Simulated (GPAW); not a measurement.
A run of GPAW 26.7.0 is set up as follows.

Contents of run.py:

```python
from ase import Atoms
from ase.dft.bandgap import bandgap
from ase.io import write
from ase.units import GPa
from gpaw import GPAW, PW, setup_paths

setup_paths.insert(0, '.')

atoms = Atoms(['Ge', 'Ge', 'S', 'S', 'S', 'S'],
              cell=[[3.48734955, 0.0, 0.0],
                    [0.0, 3.48734955, 0.0],
                    [0.0, 0.0, 11.38042621]],
              scaled_positions=[[0.5, 0.5, 0.0],
                                [0.0, 0.0, 0.5],
                                [0.5, 0.0, 0.12345634],
                                [0.5, 0.0, 0.62345634],
                                [0.0, 0.5, 0.37654366],
                                [0.0, 0.5, 0.87654366]],
              pbc=True)

calc = GPAW(mode=PW(600),
            xc='PBEsol',
            kpts={'size': (6, 6, 2), 'gamma': True},
            occupations={'name': 'fermi-dirac', 'width': 0.05},
            nbands=30,
            convergence={'density': 1e-05, 'energy': 1e-05},
            maxiter=150,
            txt='gpaw.txt')
atoms.calc = calc
energy = atoms.get_potential_energy()
forces = atoms.get_forces()
stress = atoms.get_stress()
calc.write('gs.gpw')
write('result.traj', atoms)
print(f'Energy: {energy:.6f} eV')
print('Forces (eV/A):')
print(forces.round(4))
print('Stress (GPa):', (stress / GPa).round(3))
print('Fermi level:', round(calc.get_fermi_level(), 4), 'eV')
print(f'Gap: {bandgap(calc)[0]:.4f} eV, direct: {bandgap(calc, direct=True)[0]:.4f} eV')

path = atoms.cell.bandpath('GXMGZRAZ,XR,MA', npoints=60, eps=1e-4)
bs_calc = calc.fixed_density(kpts=path, symmetry='off', nbands=53,
                             convergence={'bands': 'CBM+6.0', 'eigenstates': 1e-6}, txt='bands.txt')
bs = bs_calc.band_structure()
bs.write('bs.json')
print(f'Gap on the path: {bandgap(bs_calc)[0]:.4f} eV')
```

Potentials or basis: PAW data sets generated in the run's folder for this functional, pw.

Run with:

```sh
$ gpaw-setup -f PBEsol Ge S
$ OMP_NUM_THREADS=1 python run.py
```

**Question.** Estimate the band gap along the path.

**Answer.** 1.02 eV, indirect (least direct gap 1.29 eV).

**Question.** Estimate the band gap on the k mesh.

**Answer.** 1.04 eV, indirect (least direct gap 1.29 eV).

**Question.** Estimate the largest force.

**Answer.** 0.227 eV/Å.

**Question.** What does it give for the pressure?

**Answer.** 0.2 GPa.

Stress tensor (GPa, compression positive):
```
-0.17  0.00  0.00
 0.00 -0.17  0.00
 0.00  0.00  1.04
```

Caveat: this functional lacks dispersion, which binds the layers, so the pressure and a relaxed spacing across them are unreliable.

Run time: the PBEsol band structure behind this (6 atoms in its input) took 2.9 min (wall time) on one thread of Intel Xeon Platinum 8375C (Ice Lake). The host was shared, so the time is rough.
